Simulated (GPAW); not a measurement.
This GPAW 26.7.0 run on NbRu needs a look.

run.py

```python
import numpy as np
from ase.dft.bandgap import bandgap
from ase.io import read, write
from gpaw import GPAW, PW, setup_paths
from gpaw.response.df import DielectricFunction

setup_paths.insert(0, '.')

atoms = read('NbRu.cif')

calc = GPAW(mode=PW(400),
            xc='PBE',
            kpts={'size': (4, 4, 4), 'gamma': True},
            occupations={'name': 'fermi-dirac', 'width': 0.05},
            setups={'Nb': 'jth', 'Ru': 'jth'},
            nbands=-14,
            convergence={'density': 1e-06},
            maxiter=75,
            txt='gpaw.txt')
atoms.calc = calc
energy = atoms.get_potential_energy()
calc.write('gs.gpw')
write('result.traj', atoms)
print(f'Energy: {energy:.6f} eV')
print('Fermi level:', round(calc.get_fermi_level(), 4), 'eV')
print(f'Gap: {bandgap(calc)[0]:.4f} eV, direct: {bandgap(calc, direct=True)[0]:.4f} eV')

dense = calc.fixed_density(kpts={'size': (5, 5, 5), 'gamma': True},
                           nbands=61, convergence={'bands': 55},
                           update_fermi_level=True, txt='dense.txt')
dense.write('dense.gpw', mode='all')

df = DielectricFunction('dense.gpw', frequencies={'type': 'nonlinear', 'domega0': 0.1, 'omega2': 10},
                        eta=0.1, ecut=5, nbands=55, txt='df.txt')
for i, q_c in enumerate([[0.4, 0.4, 0.0], [0.6, 0.6, 0.0]]):
    eels0, eels = df.get_eels_spectrum(xc='RPA', q_c=q_c, filename=f'eels_{i}.csv')
    q = np.linalg.norm(2 * np.pi * np.array(q_c) @ atoms.cell.reciprocal())
    w = df.get_frequencies()
    print(f'|q| = {q:.4f} 1/A: loss peak at {w[eels[w < 45].argmax()]:.3f} eV (below 45 eV)')
```

Contents of NbRu.cif:

```cif
data_NbRu
_cell_length_a 3.18400000
_cell_length_b 3.18400000
_cell_length_c 3.18400000
_cell_angle_alpha 90.00000000
_cell_angle_beta 90.00000000
_cell_angle_gamma 90.00000000
_space_group_name_H-M_alt 'Pm-3m'
_space_group_name_Hall '-P 4 2 3'
_space_group_IT_number 221
loop_
_space_group_symop_operation_xyz
'x,y,z'
'-x,-y,-z'
'-y,x,z'
'y,-x,-z'
'-x,-y,z'
'x,y,-z'
'y,-x,z'
'-y,x,-z'
'x,-y,-z'
'-x,y,z'
'-y,-x,-z'
'y,x,z'
'-x,y,-z'
'x,-y,z'
'y,x,-z'
'-y,-x,z'
'z,x,y'
'-z,-x,-y'
'z,-y,x'
'-z,y,-x'
'z,-x,-y'
'-z,x,y'
'z,y,-x'
'-z,-y,x'
'-z,x,-y'
'z,-x,y'
'-z,-y,-x'
'z,y,x'
'-z,-x,y'
'z,x,-y'
'-z,y,x'
'z,-y,-x'
'y,z,x'
'-y,-z,-x'
'x,z,-y'
'-x,-z,y'
'-y,z,-x'
'y,-z,x'
'-x,z,y'
'x,-z,-y'
'-y,-z,x'
'y,z,-x'
'-x,-z,-y'
'x,z,y'
'y,-z,-x'
'-y,z,x'
'x,-z,y'
'-x,z,-y'
loop_
_atom_site_label
_atom_site_type_symbol
_atom_site_symmetry_multiplicity
_atom_site_Wyckoff_symbol
_atom_site_fract_x
_atom_site_fract_y
_atom_site_fract_z
_atom_site_occupancy
Ru1 Ru 1 b 0.5000000000 0.5000000000 0.5000000000 1
Nb1 Nb 1 a 0.0000000000 0.0000000000 0.0000000000 1
```

Potentials or basis: JTH PAW 2.0, PBE, pw.

The run is started by

```console
$ OMP_NUM_THREADS=1 python run.py
```

gpaw.txt:

```text
__  _  _
 | _ |_)|_||  |
 |__||  | ||/\| - 26.7.0

Input parameters:
  mode=PW(ecut=400.0),
  convergence={'density': 1e-06},
  kpts=MonkhorstPack(size=(4, 4, 4), gamma=True),
  maxiter=75,
  nbands=-14,
  occupations=Occupations(name='fermi-dirac', width=0.05),
  setups={'Nb': 'jth', 'Ru': 'jth'},
  xc=XC(name='PBE')

Diagonalizing LCAO Hamiltonian
Converting LCAO to pw mode
   .-------.
  /|       |
 * |       |
 | |  Ru   |
 | .-------.
 |/       /
 Nb------*

Atoms  # Å, Bohr magnetons
|   | symbol |        x |        y |        z |    initial magnetic moments |
|---|--------|----------|----------|----------|-----------------------------|
| 0 |     Ru | 1.592000 | 1.592000 | 1.592000 | ( 0.0000,  0.0000,  0.0000) |
| 1 |     Nb | 0.000000 | 0.000000 | 0.000000 | ( 0.0000,  0.0000,  0.0000) |
[... 165 lines left out ...]
  Trust region scale: 1.0
  Backstep threshold: 4.0
  History deletion threshold: 6.0
  Fourier metric: weight=20.0, sigma=0.015

occupation numbers:
  Fermi-Dirac:
    width: 0.0500  # eV

poisson solver:
  ecut: 3200.0  # eV

xc functional:
  name: PBE with 2 nearest neighbor stencil

convergence criteria:
- Maximum integral of absolute [dens]ity change: 1e-06 electrons / valence electron
- Maximum [total energy] change in last 3 cyles: 0.0005 eV / valence electron
- Maximum integral of absolute [eigenst]ate change: 4e-08 eV^2 / valence electron
maximum number of iterations: 75

SCF iterations
|iter     | |      energy | eigst |  dens |
|---------|-|-------------|-------|-------|
|iter:   1| |  -20.939066 | +0.33 |       |
|iter:   2| |  -20.670283 | -1.92 | -1.06 |
|iter:   3| |  -20.832045 | -0.56 | -1.09 |
|iter:   4| |  -19.935485 | -1.14 | -1.05 |
|iter:   5| |  -19.495541 | -1.67 | -1.20 |
|iter:   6| |  -19.486761 | -3.24 | -1.98 |
|iter:   7| |  -19.482521c| -3.60 | -2.06 |
|iter:   8| |  -19.482476c| -5.42 | -3.23 |
|iter:   9| |  -19.482524c| -6.38 | -3.70 |
|iter:  10| |  -19.482514c| -7.85c| -4.48 |
|iter:  11| |  -19.482513c| -8.05c| -5.47 |
|iter:  12| |  -19.482513c| -8.90c| -6.09c|

Converged in 12 steps
Energy contributions relative to reference atoms: (reference = -227224.999165)

Energy contributions:
  Kinetic:          22.571831
  Coulomb:         -30.150200
  Zero:             -0.014942
  External:          0.000000
  Xc:              -11.869918
  Entropy:          -0.038566
  Spinorbit:         0.000000
  ----------------------------
  Free energy:     -19.501796
  Extrapolated:    -19.482513

dipole moment: (-20.079923, -20.079923, -20.079923)  # |e|*Ang

Fermi level: 12.664
[... 26 lines left out ...]
# Writing to gs.gpw (mode='')
```

On the terminal:

```text
Energy: -19.482513 eV
Fermi level: 12.6637 eV
[... 1 line left out ...]
|q| = 1.1163 1/A: loss peak at 36.939 eV (below 45 eV)
|q| = 1.6745 1/A: loss peak at 36.939 eV (below 45 eV)
```

How did it end, and where is the flaw?

The calculation finished and met its thresholds. The input holds a flaw that was put in on purpose: response cutoff far too low. The program doesn't stop on it, so the numbers can't be trusted though the run ends normally.

Time and hardware: the GPAW run behind this (2 atoms in its input) took 19 s (wall time) on one thread of Arm Neoverse V1. The host was shared, so the time is rough.
